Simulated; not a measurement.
Two inputs for Cs2LiYCl6

Cell: a structure deposited in the COD whose atoms were relaxed with PBE, the cell held.

Space group Fm-3m (No. 225); a = 10.4857 Å.

```csv
site,Wyckoff,site symmetry,x,y,z
Cs,8c,-43m,0.2500,0.2500,0.2500
Li,4b,m-3m,0.5000,0.5000,0.5000
Y,4a,m-3m,0.0000,0.0000,0.0000
Cl,24e,4m.m,0.2512,0.5000,0.5000
```

One atom of each set is listed; the run and its k-mesh use a cell of 10 atoms with edges of 7.41, 7.41, 7.41 Å.

Reference run. Level of theory: DFT, PBE, plane waves and PAW (field gradients read without the response of the frozen cores, which leaves them typically 4 to 6 % off), scalar-relativistic, 420 eV cutoff, Γ-centred 5×5×5 k-points, Fermi–Dirac smearing 0.02 eV.

Question: The input is changed as follows: `crystal.lattice`: [[0.0, 5.24285, 5.24285], [5.24285, 0.0, 5.24285], [5.24285, 5.24285, 0.0]] → [[0.0, 2.77439563, 2.77439563], [2.77439563, 0.0, 2.77439563], [2.77439563, 2.77439563, 0.0]]; `scf.max_iter`: not typed → 75. What happens to V_zz (10²¹ V/m²) and η?

Answer: 

```
site  V_zz reference  η reference  V_zz changed  η changed
  Cl            4.87         0.00         -0.29       0.00
```

The largest change of V_zz is on Cl, from 4.87 to -0.29. V_zz changes sign on Cl (same axis). Sites without a gradient aren't listed. At these positions, which the reference run relaxed to, the changed run has forces up to 70.6 eV/Å, so its atoms aren't at their own equilibrium. Its pressure is 2478 GPa, against 1 GPa in the reference run. The gap closes in the changed run, so its gradients also hang on the k-mesh and the smearing. The changed input holds a lattice far too small, so its numbers aren't properties of the crystal.

On the reference run: Without spin–orbit coupling (the program notes it for Y) the gradients can shift by some per cent, and by up to a factor of two, as the program warns.

Run times: of two timed runs behind this (inputs of 10 atoms), the shorter took 3.2 s of wall time and the longer 14 s, on one thread of Intel Xeon 6975P-C (Granite Rapids). Launch command: `dft run input.yaml --threads 1 --pin off --max-ram 3072MiB --backend cpu --events-out ev --progress --plain --runs-dir out`. The hosts were shared, so the times are rough. The program was a development build.
